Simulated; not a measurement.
# Li2Se: a single-point run

The task is a single-point run on Li2Se. The structure is shown as the input types it.

Method: DFT, r2SCAN, all-electron PAW with datasets made for the crystal, scalar-relativistic.

## (1) The structure to begin with

It takes space group Fm-3m (No. 225, cubic). Conventional cell: a = 5.952 Å, b = 5.952 Å, c = 5.952 Å, α = 90.00°, β = 90.00°, γ = 90.00°. Around Li (site symmetry -43m) lie 4 Se at 2.58 Å. Around Se (site symmetry m-3m) lie 8 Li at 2.58 Å.

Structure file:

```xyz
3
Lattice="0.0000 2.9760 2.9760 2.9760 0.0000 2.9760 2.9760 2.9760 0.0000" Properties=species:S:1:pos:R:3 pbc="T T T"
Li    4.4641    4.4641    4.4641
Li    1.4880    1.4880    1.4880
Se    0.0000    0.0000    0.0000
```

## (2) Running it

Contents of input.yaml:

```yaml
crystal:
  lattice:
    - [0.0, 2.9760442648, 2.9760442648]
    - [2.9760442648, 0.0, 2.9760442648]
    - [2.9760442648, 2.9760442648, 0.0]
  atoms:
    - { symbol: Li, position: [0.75, 0.75, 0.75] }
    - { symbol: Li, position: [0.25, 0.25, 0.25] }
    - { symbol: Se, position: [0.0, 0.0, 0.0] }
kpoints:
  mp_grid: { grid: [1, 1, 1] }
scf:
  occupations: { method: fermi_dirac, width: 0.03 }
  max_iter: 50
hamiltonian:
  xc: r2scan
  pseudopotentials: { kind: all_electron, datasets: crystal }
output:
  forces: true
  stress: true
  eigenvalues: true
  efg: { contact_densities: true }
```

Launch:

```console
dft run input.yaml --threads 1 --pin off --max-ram 3072MiB --backend cpu --events-out ev --progress --plain --runs-dir out
```

**Question.** How will this run end, and is anything wrong with its input?

The program finished normally, with warnings (crystal datasets made). It gives a pressure of 30 GPa, which is large; a structure far from rest gives such values too, whatever the setting.

Look at the input: kpoints.mp_grid.grid is [1, 1, 1]. One k-point can't sample the Brillouin zone of so small a cell.

To check: set kpoints.mp_grid.grid to [7, 7, 7].

Of two timed runs behind this (inputs of 3 atoms), the shorter needed 2.1 s of wall time and the longer 3.8 s, on one thread of Arm Neoverse V2. The hosts were shared with other jobs. The program was a development build.
